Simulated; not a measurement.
**Li8PbO6, one structure, two calculations**

Cell: a Materials Project structure (computed, not necessarily an observed phase), atoms as given.

```cif
data_Li8PbO6
_symmetry_space_group_name_H-M 'R-3:H'
_symmetry_Int_Tables_number 148
_cell_length_a 5.5119
_cell_length_b 5.5119
_cell_length_c 15.5830
_cell_angle_alpha 90.000
_cell_angle_beta 90.000
_cell_angle_gamma 120.000
loop_
_atom_site_label
_atom_site_type_symbol
_atom_site_symmetry_multiplicity
_atom_site_Wyckoff_symbol
_atom_site_fract_x
_atom_site_fract_y
_atom_site_fract_z
Li1 Li 6 c 0.0000 0.0000 0.6539
Li2 Li 18 f 0.6844 0.0358 0.5451
Pb Pb 3 a 0.0000 0.0000 0.0000
O O 18 f 0.9796 0.6592 0.4173
```

One atom of each set is listed; the run and its k-mesh use a cell of 15 atoms with edges of 6.09, 6.09, 6.09 Å.

First run. Computed with an electronic-structure code: DFT, PBE, plane waves and PAW, scalar-relativistic, 420 eV cutoff, Γ-centred 5×5×5 k-points, Fermi–Dirac smearing 0.02 eV.

```
site  V_zz (10²¹ V/m²)     η
 Li1             0.054  0.00
 Li2            -0.093  0.74
  Pb             -4.11  0.00
   O              6.46  0.11
```

Second run. The same atoms and settings, except that the functional is r2SCAN and the cutoff is 500 eV.

**Question.** Given the first result, estimate the second.

**Answer.** 

```csv
site,V_zz,η,change of V_zz
Li1,0.054,0.00,0.00
Li2,-0.099,0.75,-0.01
Pb,-4.13,0.00,-0.02
O,6.55,0.11,+0.09
```

The largest change of V_zz is on O, from 6.46 to 6.55. In per cent, |V_zz| changes by 0 on Pb, +1 on O (all sites that start above 0.5).

Spin–orbit coupling is left out, which by the program's warning shifts gradients at and beside heavy atoms such as Pb by some per cent, and by up to a factor of two. With these PAW files V_zz is typically within 2 to 3 % of all-electron values, but misses above 10 % occur on Li.

Timing: of two timed runs behind this (inputs of 15 atoms), the shorter needed 17 s of wall time and the longer 34 s, on one thread of Arm Neoverse V2. Launch command: `dft run input.yaml --threads 1 --pin off --max-ram 2560MiB --backend cpu --events-out ev --progress --plain --runs-dir out`. The hosts were shared, and the program was a development build.
